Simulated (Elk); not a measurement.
## Core levels of Sb

```
Sb
1.0
    -4.03001    4.03001    2.02549
     4.03001   -4.03001    2.02549
     4.03001    4.03001   -2.02549
Sb
4
Direct
  0.84874 0.65126 0.50000
  0.34874 0.84874 0.19747
  0.15126 0.34874 0.50000
  0.65126 0.15126 0.80253
```

Atom numbers follow the list: Sb1, Sb2, Sb3, Sb4.

Conventional cell: a = 8.060 Å, b = 8.060 Å, c = 4.051 Å, α = 90.00°, β = 90.00°, γ = 90.00°. Sb (atom 1) has 7 Sb at 3.03 to 3.45 Å as nearest neighbours.

The cell is the one relaxed in the Materials Project (mp-567144), not relaxed further here; entries there can be hypothetical.

The calculation used Elk 11.2.3 with local patches, DFT, PBE, all-electron APW+lo, Dirac cores, scalar-relativistic bands.

The runs use a Γ-centred 9×9×9 k mesh, Fermi–Dirac smearing of 0.0272 eV, R·Kmax = 8 on the mean sphere radius, lmax = 10, no spin polarisation; no run of a second program bears this one out, and levels, gaps and moments can depend on Elk's basis and start.

Levels are Kohn–Sham eigenvalues in eV below the Fermi level. Cores are solved by the Dirac equation on point nuclei, without Breit or QED terms; the bands are scalar-relativistic. These are initial-state values: measured binding energies are usually larger (except deep s levels of the heaviest atoms), while splittings and shifts carry over better.

Sb1 (sphere radius 2.60 bohr, 48.93 e inside): 1s 30280.9, 2s 4602.8, 2p1/2 4305.7, 2p3/2 4053.8, 3s 898.91, 3p1/2 777.50, 3p3/2 731.03, 3d3/2 516.73, 3d5/2 507.07, 4s 144.33, 4p1/2 103.29, 4p3/2 94.70

Task: What are the spin–orbit splittings of the core shells of Sb1?

Result: 2p 251.9 eV, 3p 46.5 eV, 3d 9.7 eV, 4p 8.6 eV.

Shifts from these values (positive: deeper below the Fermi level) under changes of the run:

```
               change  Sb1 1s (eV)  Sb1 4p3/2 (eV)
volume scaled by 0.96        +0.02           +0.04
volume scaled by 0.99        +0.01           +0.01
volume scaled by 1.02        -0.01           -0.02
volume scaled by 1.06        -0.02           -0.04
volume scaled by 0.94        +0.03           +0.05
volume scaled by 0.98        +0.01           +0.02
volume scaled by 1.01         0.00           -0.01
volume scaled by 1.04        -0.02           -0.03
```

Timing: 9 timed runs behind this (inputs of 4 atoms) took 4.2 to 7 min of wall time each (median 6.1 min), on one thread of Arm Neoverse N1 or Arm Neoverse V2. Launch command: `OMP_NUM_THREADS=1 elk`. The hosts were shared, so the times are rough.
